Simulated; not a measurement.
AlGaP2: Ni on a Ga site

The calculation used DFT PBE, scalar-relativistic, plane waves, PAW. (420 eV cutoff, 2×2×2 k-mesh, shifted by half a step, Gaussian smearing of 0.01 eV, collinear spin)

Host crystal, relaxed:

```xyz
4
Lattice="3.8961 0.0000 0.0000 0.0000 3.8961 0.0000 0.0000 0.0000 5.5020" Properties=species:S:1:pos:R:3 pbc="T T T"
Al    1.9480    1.9480    2.7510
Ga    0.0000    0.0000    0.0000
P     0.0000    1.9480    1.3819
P     1.9480    0.0000    4.1201
```

Supercell of 32 atoms, rows in host cell vectors: 0 -2 1; 0 2 1; -2 0 -1. Atoms relax at the host's cell from a start displaced at random by 0.05 Å near the defect, so other minima may exist. The cell is small, so energies carry finite-size errors of tenths of an eV. The host's Kohn–Sham gap is 1.63 eV.

Defect: Ni on a Ga site, charge -1.

Command:

```bash
dft run input.yaml --threads 4 --pin off --max-ram 10240MiB --backend cpu --events-out ev --progress --plain --runs-dir out
```

The input:

```yaml
crystal:
  lattice:
    - [0.0, -7.7921502857, 5.5019999343]
    - [0.0, 7.7921502857, 5.5019999343]
    - [-7.7921502857, 0.0, -5.5019999343]
  atoms:
    - { symbol: Al, position: [0.5000527177, 0.2481710054, 0.2514024126] }
    - { symbol: Al, position: [0.2520842051, 0.5035435056, 0.2512802546] }
    - { symbol: Al, position: [0.7481677755, -8.19381e-05, 0.2513251967] }
    - { symbol: Al, position: [1.0035686374, 0.7517386727, 0.2511644844] }
    - { symbol: Al, position: [0.7485342877, 0.4964336629, 0.7478764427] }
    - { symbol: Al, position: [0.9966556671, 0.2482060213, 0.7479369681] }
    - { symbol: Al, position: [0.5003936599, 0.7516700495, 0.7478431313] }
    - { symbol: Al, position: [0.2518435351, 6.34192e-05, 0.7478979129] }
    - { symbol: Ni, position: [0.5011281617, 0.0022370046, 0.4983363321], spin: 2.0 }
    - { symbol: Ga, position: [0.2515362855, 0.2483786149, 0.4994314694] }
    - { symbol: Ga, position: [0.7484890797, 0.7513243957, 0.4994597738] }
    - { symbol: Ga, position: [7.15182e-05, 0.4998531174, 0.4994561587] }
    - { symbol: Ga, position: [0.7486367676, 0.2484500066, 0.9964624933] }
    - { symbol: Ga, position: [0.0001983672, 4.1468e-05, 0.9995775852] }
    - { symbol: Ga, position: [0.5001390025, 0.4998489955, 0.9994753495] }
    - { symbol: Ga, position: [0.2518627514, 0.7517044526, 1.0027153242] }
    - { symbol: P, position: [0.2512832037, 0.0005499404, -0.0011294058] }
    - { symbol: P, position: [0.0015073466, 0.251995338, 0.0004334493] }
    - { symbol: P, position: [0.5007248214, 0.7510952648, -0.0011643569] }
    - { symbol: P, position: [0.7521078467, 0.5012617903, 0.000269442] }
    - { symbol: P, position: [0.5001152685, 0.2375115859, 0.4954412431] }
    - { symbol: P, position: [0.7395426793, 0.0006070668, 0.4995251748] }
    - { symbol: P, position: [0.2513611734, 0.5002013041, 0.4995454268] }
    - { symbol: P, position: [0.000319295, 0.7511137022, 0.4995240774] }
    - { symbol: P, position: [0.7489670646, 0.2488575647, 0.2486435865] }
    - { symbol: P, position: [0.4996161894, 0.4986043415, 0.2501281946] }
    - { symbol: P, position: [0.9986804646, 0.9993573236, 0.2500942107] }
    - { symbol: P, position: [0.2596245972, 0.7581339891, 0.2590172683] }
    - { symbol: P, position: [1.0001064615, 0.4998144668, 0.7505336406] }
    - { symbol: P, position: [0.2481501578, 0.2487743668, 0.7488318298] }
    - { symbol: P, position: [0.7490857548, 0.7479667444, 0.7489000398] }
    - { symbol: P, position: [0.5016332125, 1.0010146964, 0.7415924938] }
  host:
    lattice:
      - [3.8960751429, 0.0, 0.0]
      - [0.0, 3.8960751429, 0.0]
      - [0.0, 0.0, 5.5019999343]
    atoms:
      - { symbol: Al, position: [0.5, 0.5, 0.5] }
      - { symbol: Ga, position: [0.0, 0.0, 0.0] }
      - { symbol: P, position: [0.0, 0.5, 0.2511565554] }
      - { symbol: P, position: [0.5, 0.0, 0.7488434446] }
total_charge: -1
basis:
  ecutwfc: 420
  xc_grid: 2
kpoints:
  mp_grid: { grid: [2, 2, 2], shift: [0.5, 0.5, 0.5] }
hamiltonian:
  xc: pbe
scf:
  occupations: { method: gaussian, width: 0.01 }
output:
  forces: true
  stress: false
  eigenvalues: true
  populations: true
  charged_corrections:
    defect_position: [0.5, 0.0, 0.5]
    epsilon: [[11.5754, 0.0, 0.0], [0.0, 11.5754, 0.0], [0.0, 0.0, 11.6347]]
  write_density: true
  write_potential: true
  elf: true
  volumetric_format: npy
magnetization:
  spin_polarized: true
relax:
  adjacent_minimum: "off"
  f_tol: 0.025
  max_steps: 45
```

From the output:

```
Warning: RAYON_NUM_THREADS=4 ignored (pool sized by the plan → 4); use --threads N
Crystal: 32 atoms, lattice volume = 668.137 Å³
Basis set: ecut = 420 eV, 13067 PW (Γ), exchange–correlation on 128×128×128 points (8 copies of the dense FFT grid, shifted against one another)
Bands: 140, of which v1, the nominal top of the filled ones, is band 107 counted from 1 (106 counted from 0)
Symmetry: 1 space group operations
Space group: P1 (ITA 1), of the structure as read, at distance tolerance 8.7e-5 Å
k-points: 4 of 8 (time reversal used)
relax step   1: F+E_penalty+E_count = -48720.52099931 eV  Δ(F+E_penalty+E_count) = +0.000e0 eV  max|allowed force component| = 3.222e-1 eV/Å  Δτ_max = 0.0000 Å
relax step   2: F+E_penalty+E_count = -48720.56734696 eV  Δ(F+E_penalty+E_count) = -4.635e-2 eV  max|allowed force component| = 1.842e-1 eV/Å  Δτ_max = 0.0277 Å
relax step   3: F+E_penalty+E_count = -48720.57411783 eV  Δ(F+E_penalty+E_count) = -6.771e-3 eV  max|allowed force component| = 5.714e-2 eV/Å  Δτ_max = 0.0204 Å
relax step   4: F+E_penalty+E_count = -48720.57455819 eV  Δ(F+E_penalty+E_count) = -4.404e-4 eV  max|allowed force component| = 1.048e-2 eV/Å  Δτ_max = 0.0090 Å
relax step   5: F+E_penalty+E_count = -48720.57459504 eV  Δ(F+E_penalty+E_count) = -3.684e-5 eV  max|allowed force component| = 3.026e-3 eV/Å  Δτ_max = 0.0019 Å
SCF converged after 7 iterations
Free energy (F): -48720.574595 eV
E sigma→0 (E₀):  -48720.574595 eV
Fermi energy:    6.301143 eV
```

The relaxation gained 0.05 eV in 5 steps. The run took 4.1 min on 4 threads of Arm Neoverse V2 (shared host), peak memory 2.2 GiB.